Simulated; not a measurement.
Crystal: EuZn2P2.

```
Eu Zn P
1.0
     4.06419    0.00000    0.00000
    -2.03209    3.51969    0.00000
     0.00000    0.00000    6.91073
Eu Zn P
1 2 2
Cartesian
  0.0000 0.0000 0.0000
  0.0000 2.3465 4.3818
  2.0321 1.1732 2.5289
  0.0000 2.3465 1.8675
  2.0321 1.1732 5.0432
```

The cell is a database's computed one.

Base run:

| Property | Result |
| --- | --- |
| Program | unnamed code |
| Functional | PBEsol |
| Potentials or basis | built-in PAW |
| Cutoff | 420 eV (not typed: the program's choice for these potentials) |
| k mesh | 6 × 6 × 4 |
| Occupations | fermi-dirac, width 0.05 eV |
| Spin | collinear spin, ferromagnetic start |
| Starting moments | [7.0, 0.0, 0.0, 0.0, 0.0] μB |
| Fixed moment | 7 μB |

Its results: pressure -3.2 GPa; site moments Eu +6.72; Zn +0.01; P -0.02 μB; largest force 0.138 eV/Å.

Question: After a change of settings the same cell gave: pressure -2.6 GPa; site moments Eu +6.93; Zn +0.09; P +0.24 μB; largest force 0.505 eV/Å. Which change was it?
A. fixed moment from 7 μB to 3.5 μB; moments at the start from [7.0, 0.0, 0.0, 0.0, 0.0] to [3.5, 0.0, 0.0, 0.0, 0.0]
B. fixed moment from 7 μB to 5.2 μB; moments at the start from [7.0, 0.0, 0.0, 0.0, 0.0] to [5.2, 0.0, 0.0, 0.0, 0.0]
C. fixed moment from 7 μB to 8.8 μB; moments at the start from [7.0, 0.0, 0.0, 0.0, 0.0] to [8.8, 0.0, 0.0, 0.0, 0.0]
D. fixed moment from 7 μB to 14 μB; moments at the start from [7.0, 0.0, 0.0, 0.0, 0.0] to [14.0, 0.0, 0.0, 0.0, 0.0]

Answer: C.

Caveats: the total moment is fixed, so each spin has its own Fermi level; a cell with one magnetic atom can't hold antiferromagnetic order, which such compounds often take; the PAW data sets come from PBE, with cores solved anew for the run's functional, which leaves a small shift of forces and pressure; the thresholds are loose for stress.

Timing: 7 timed runs behind this (PBEsol single point; inputs of 5 atoms) took 7.7 to 17 s of wall time each (median 10 s), on 2 threads of Arm Neoverse V2. Launch command: `dft run input.yaml --threads 2 --pin off --max-ram 5632MiB --backend cpu --events-out ev --progress --plain --runs-dir out`. The hosts were shared with other jobs. The program was a development build.
